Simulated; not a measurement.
## How much do the gradients of K2HS2NO6 depend on the method?

Cell: a Materials Project structure (computed, not necessarily an observed phase), taken as it stands.

```cif
data_K2HS2NO6
_symmetry_space_group_name_H-M 'C2/c'
_symmetry_Int_Tables_number 15
_cell_length_a 12.7431
_cell_length_b 7.7323
_cell_length_c 7.2782
_cell_angle_alpha 90.000
_cell_angle_beta 90.027
_cell_angle_gamma 90.000
loop_
_atom_site_label
_atom_site_type_symbol
_atom_site_symmetry_multiplicity
_atom_site_Wyckoff_symbol
_atom_site_fract_x
_atom_site_fract_y
_atom_site_fract_z
K K 8 f 0.1544 0.1366 0.8584
H H 4 e 0.5000 0.9528 0.7500
S S 8 f 0.5997 0.1779 0.8623
N N 4 e 0.5000 0.0844 0.7500
O13 O 8 f 0.5572 0.2695 0.0231
O17 O 8 f 0.6665 0.0303 0.9077
O21 O 8 f 0.6477 0.3000 0.7321
```

One atom of each set is listed; the run and its k-mesh use a cell of 24 atoms with edges of 7.45, 7.45, 7.28 Å.

First run. Level of theory: DFT, PBE, plane waves and PAW, scalar-relativistic, 420 eV cutoff, Γ-centred 3×3×3 k-points, Fermi–Dirac smearing 0.02 eV.

```
site  V_zz (10²¹ V/m²)     η
   K             -1.14  0.63
   H              3.55  0.22
   S              4.57  0.18
   N            -12.32  0.24
 O13             12.99  0.13
 O17             12.68  0.23
 O21             12.74  0.17
```

Second run. The same atoms and settings, except that the functional is r2SCAN and the cutoff is 500 eV.

Problem. Given the first result, estimate the second.

Solution. 

```
site    V_zz     η  change of V_zz
   K   -1.19  0.59           -0.05
   H    3.48  0.24           -0.07
   S    4.89  0.19           +0.32
   N  -12.71  0.25           -0.39
 O13   13.46  0.13           +0.47
 O17   13.14  0.23           +0.46
 O21   13.21  0.18           +0.47
```

The largest change of V_zz is on O21, from 12.74 to 13.21. In per cent, |V_zz| changes by +5 on K, -2 on H, +7 on S, +3 on N, +4 on O (all sites that start above 0.5).

For the first run: The largest force is 0.4 eV/Å, so the atoms aren't at the calculated equilibrium and relaxing them would move these values.
For the second run: The largest force is 0.5 eV/Å, so the atoms aren't at the calculated equilibrium and relaxing them would move these values.

Of two timed runs behind this (inputs of 24 atoms), the shorter took 39 s of wall time and the longer 83 s, on one thread of Arm Neoverse V1. Launch command: `dft run input.yaml --threads 1 --pin off --max-ram 2560MiB --backend cpu --events-out ev --progress --plain --runs-dir out`. The hosts were shared with other jobs. The program was a development build.
